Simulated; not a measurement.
# ZrPt3: convergence with k mesh

Input of the first run (k mesh 2 × 2 × 2); the others differ in this setting and in those tied to it:

Contents of input.yaml:

```yaml
crystal:
  lattice:
    - [3.99, 0.0, 0.0]
    - [0.0, 3.99, 0.0]
    - [0.0, 0.0, 3.99]
  atoms:
    - { symbol: Pt, position: [0.491526, 0.496934, 0.004434] }
    - { symbol: Pt, position: [0.50551, 0.002014, 0.504382] }
    - { symbol: Pt, position: [0.000671, 0.506151, 0.490929] }
    - { symbol: Zr, position: [-0.005279, 0.002132, -0.008118] }
hamiltonian:
  xc: r2scan
  pseudopotentials: { kind: paw }
kpoints:
  mp_grid: { grid: [2, 2, 2] }
scf:
  occupations: { method: gaussian, width: 0.05 }
output:
  forces: true
  stress: true
  eigenvalues: true
```

Potentials or basis: built-in PAW.

The run is started by

```sh
$ dft run input.yaml --threads 2 --pin off --max-ram 5632MiB --backend cpu --events-out ev --progress --plain --runs-dir out
```

The cell isn't the ideal one: atoms moved at random, drawn with an rms of 0.05 Å.

Hardware: 2 threads of Arm Neoverse V2, on a shared host.

| k mesh | energy less the tightest run, at zero smearing (meV/atom) | pressure (GPa) | largest force (eV/Å) | SCF cycles | CPU time (s) | peak memory (GiB) |
| --- | --- | --- | --- | --- | --- | --- |
| 2 × 2 × 2 | 281.58 | 11.63 | 0.122 | 11 | 6 | 0.43 |
| 3 × 3 × 3 | 24.24 | 7.55 | 0.412 | 8 | 8.5 | 0.41 |
| 4 × 4 × 4 | -2.91 | 6.61 | 0.449 | 8 | 16 | 0.45 |
| 5 × 5 × 5 | 2.23 | 6.47 | 0.483 | 8 | 28 | 0.48 |
| 6 × 6 × 6 | 1.99 | 6.44 | 0.484 | 8 | 51 | 0.57 |
| 8 × 8 × 8 | 2.71 | 6.39 | 0.493 | 8 | 110 | 0.85 |
| 9 × 9 × 9 | 1.46 | 6.47 | 0.486 | 9 | 160 | 1.1 |
| 11 × 11 × 11 | 0.00 | 6.42 | 0.490 | 8 | 270 | 1.6 |

Against the tightest run, the pressure stays within 0.1 GPa from 5 × 5 × 5 on; the largest force stays within 0.005 eV/Å from 8 × 8 × 8 on. Not settled before the last step: the energy (to 1 meV/atom). Meshes of other sizes hit other points, so gaps and Fermi surfaces needn't settle smoothly. The tightest run that finished is the yardstick and may itself not be fully converged.

Caveat, for the tightest run too: the PAW data sets come from PBE, with cores solved anew for the run's functional, which leaves a small shift of forces and pressure. The run has no spin-orbit coupling, so splittings on Pt are missing.
